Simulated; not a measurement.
Runs of the program on CoH. The structure is cubic, space group Fm-3m (No. 225). Conventional cell: a = 3.686 Å, b = 3.686 Å, c = 3.686 Å, α = 90.00°, β = 90.00°, γ = 90.00°. Co (site symmetry m-3m) has 6 H at 1.84 Å as nearest neighbours. H (site symmetry m-3m) has 6 Co at 1.84 Å as nearest neighbours. The cell comes from a database or a generator and needn't be the stable form of this composition.

| level | U | hubbard projectors | double counting | gap on the mesh (eV) | pressure (GPa) | moment (μB) | relaxed volume (Å³/atom) |
| --- | --- | --- | --- | --- | --- | --- | --- |
| r2SCAN+U | Co d U = 2 eV | ortho-atomic (the default) | fll (the default) | none | 0.0 | 1.95 | 7.29 |
| r2SCAN+U | Co d U = 6 eV | ortho-atomic (the default) | fll (the default) | none | 0.0 | 2.00 | 7.79 |
| r2SCAN+U | Co d U = 8 eV | ortho-atomic (the default) | fll (the default) | (a) | 0.0 | 2.00 | 7.99 |
| r2SCAN+U | Co d U = 3 eV | ortho-atomic (the default) | fll (the default) | none | 0.0 | 1.97 | 7.43 |
| r2SCAN | - | - | - | none | 0.0 | 1.43 | (b) |
| r2SCAN+U | Co d U = 4 eV | ortho-atomic (the default) | fll (the default) | none | 0.0 | 1.99 | 7.56 |
| r2SCAN+U | Co d U = 1 eV | ortho-atomic (the default) | fll (the default) | none | 0.0 | 1.89 | 7.09 |
| r2SCAN+U | Co d U = 5 eV | ortho-atomic (the default) | fll (the default) | none | 0.0 | 1.99 | 7.68 |

Alike in all rows: task relaxation of cell and atoms; potentials or basis built-in PAW; spin collinear, ferromagnetic start; cell relaxed; k mesh 12 × 12 × 12; cutoff (eV) 500; smearing fermi-dirac 0.05 eV.

Problem. Estimate the missing entries.

Solution. (a) 0.11; (b) 6.26.

Caveats: the magnetic or orbital state may not be the lowest; the plane-wave basis is chosen anew once the cell has moved, so the energies of steps on either side of that aren't comparable; the PAW data sets come from PBE, with cores solved anew for the run's functional, which leaves a small shift of forces and pressure; the U is typed as a test and isn't derived for this compound (some runs); the volume moved by over 15 % (some runs); the electronic state changed during the relaxation (some runs).

A k mesh can miss the band edges.

A gap of «none» marks a metal or a gap under the smearing width.

Wall-clock times with 2 atoms in the input: r2SCAN cell relaxation, 7.2 s; r2SCAN+U cell relaxation (7 runs), 44 s to 7.4 min each. They ran on 2 threads of Arm Neoverse V1. Launch command: `dft run input.yaml --threads 2 --pin off --max-ram 5632MiB --backend cpu --events-out ev --progress --plain --runs-dir out`. The times give a sense of scale, and aren't a controlled comparison. The hosts were shared with other jobs. The program was a development build.
